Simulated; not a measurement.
Predict the output of the script below (unnamed code's Python interface).

`convert.py`:
```python
import dft as az


def main() -> None:
    cell = (
        az.Lattice.of((4.5415, -5.377, 0.0), (4.5415, 5.377, 0.0), (0.0, 0.0, 5.412))
        .atom("Tl", (0.3391, 0.6609, 0.25))
        .atom("Tl", (0.6609, 0.3391, 0.75))
        .atom("Fe", (0.8518, 0.8518, 0.0))
        .atom("Fe", (0.1482, 0.1482, 0.5))
        .atom("Fe", (0.1482, 0.1482, 0.0))
        .atom("Fe", (0.8518, 0.8518, 0.5))
        .atom("S", (0.8788, 0.1212, 0.25))
        .atom("S", (0.1212, 0.8788, 0.75))
        .atom("S", (0.8364, 0.6018, 0.25))
        .atom("S", (0.1636, 0.3982, 0.75))
        .atom("S", (0.6018, 0.8364, 0.75))
        .atom("S", (0.3982, 0.1636, 0.25))
        .moments(Fe=4.5)
    )

    model = (
        cell.calculation()
        .kpoints(2, 2, 3)
        .occupations("fermi_dirac")
        .scf(tolerance=1e-05)
        .functional("revpbe")
        .spin(az.SpinTreatment.COLLINEAR)
        .basis(31 * az.Ry)
        .hubbard("Fe", "d", u=5.9, j=0.9)
        .forces()
        .stress()
    )
    print(model.to_yaml(atoms="all"))


if __name__ == "__main__":
    main()
```

```console
$ python convert.py
crystal:
  lattice:
    - [4.5415, -5.377, 0.0]
    - [4.5415, 5.377, 0.0]
    - [0.0, 0.0, 5.412]
  atoms:
    - { symbol: Tl, position: [0.3391, 0.6609, 0.25] }
    - { symbol: Tl, position: [0.6609, 0.3391, 0.75] }
    - { symbol: Fe, position: [0.8518, 0.8518, 0.0] }
    - { symbol: Fe, position: [0.1482, 0.1482, 0.5] }
    - { symbol: Fe, position: [0.1482, 0.1482, 0.0] }
    - { symbol: Fe, position: [0.8518, 0.8518, 0.5] }
    - { symbol: S, position: [0.8788, 0.1212, 0.25] }
    - { symbol: S, position: [0.1212, 0.8788, 0.75] }
    - { symbol: S, position: [0.8364, 0.6018, 0.25] }
    - { symbol: S, position: [0.1636, 0.3982, 0.75] }
    - { symbol: S, position: [0.6018, 0.8364, 0.75] }
    - { symbol: S, position: [0.3982, 0.1636, 0.25] }
basis:
  ecutwfc: 421.77648681281397
kpoints:
  mp_grid:
    grid: [2, 2, 3]
hamiltonian:
  xc: revpbe
  hubbard:
    - { species: Fe, l: d, u: 5.9, j: 0.9 }
magnetization:
  spin_polarized: true
  per_species:
    Fe: 4.5
scf:
  convergence:
    dr2_threshold: 1.0e-05
  occupations:
    method: fermi_dirac
output:
  forces: true
  stress: true
```

The input is only written out: it wasn't run, and its settings aren't tested.

The run behind this (12 atoms in its input) took 0.4 s of wall time on one thread of Intel Xeon Platinum 8259CL (Skylake/Cascade Lake). The host was shared, so the time is rough. The program was a development build.
